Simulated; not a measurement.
Level of theory: DFT PBE, scalar-relativistic, plane waves, PAW. Settings: cutoff 420 eV, Γ-centred meshes spaced at most about 0.3 Å⁻¹, and about 0.25 Å⁻¹ or finer for metals (2π included), Gaussian smearing. No spin polarisation.

Each guess is relaxed in cell and atoms at zero pressure, on a coarse mesh first where it starts far from rest and then on a converged one. The steps can't lower the symmetry of the start, but it can rise. Energies are static (0 K, no zero-point motion).

Two unrelaxed guesses for ZrS2:

A.

```yaml
crystal:
  lattice:
    - [2.65127, 0.00000, 0.00000]
    - [-1.32563, 2.29607, 0.00000]
    - [0.00000, 0.00000, 14.04639]
  atoms:
    - { symbol: Zr, position: [0.00000, 0.00000, 0.00000] }
    - { symbol: S, position: [0.33333, 0.66667, 0.09401] }
    - { symbol: S, position: [0.33333, 0.66667, 0.90599] }
```

B.

```yaml
crystal:
  lattice:
    - [-3.50097, 3.50097, 2.47146]
    - [3.50097, -3.50097, 2.47146]
    - [3.50097, 3.50097, -2.47146]
  atoms:
    - { symbol: Zr, position: [0.50000, 0.50000, 0.00000] }
    - { symbol: Zr, position: [0.00000, 0.00000, 0.00000] }
    - { symbol: S, position: [0.15084, 0.65084, 0.80169] }
    - { symbol: S, position: [0.34916, 0.15084, 0.50000] }
    - { symbol: S, position: [0.65084, 0.84916, 0.50000] }
    - { symbol: S, position: [0.84916, 0.34916, 0.19831] }
```

Question: Which guess leads to the lower structure, and by how much?

Answer: A ends lower, by 0.75 eV/atom. A: P-6m2 at 28.5 Å³/atom → P-6m2 at 35.6 Å³/atom; B: I4/mcm at 20.2 Å³/atom → I4/mcm at 24.8 Å³/atom. Counting S atoms around Zr (those within 1.25 times the shortest such distance or 1.15 times the sum of covalent radii), the end of A has Zr 6 and the end of B has Zr 4. End of A. Conventional cell: a = 3.576 Å, c = 9.639 Å. Zr is surrounded by 6 S at 2.59 Å; S is surrounded by 3 Zr at 2.59 Å. End of B. Conventional cell: a = 6.475 Å, c = 7.107 Å. Zr has 4 S at 2.48 Å; S has 2 Zr at 2.48 Å and 1 S at 2.65 Å.

Ends held by symmetry can be saddle points. Neither end is the lowest form computed: that has the cadmium iodide type, space group P-3m1 (No. 164), is reached from a Materials Project cell and lies 191 meV/atom below the better end. Weakly bound directions are ill-defined at this level, which has no dispersion term (P-6m2), and this can change margins and order among such cells. Some structure types and database cells were kept out of the candidates from the start, so a known form may be missing.
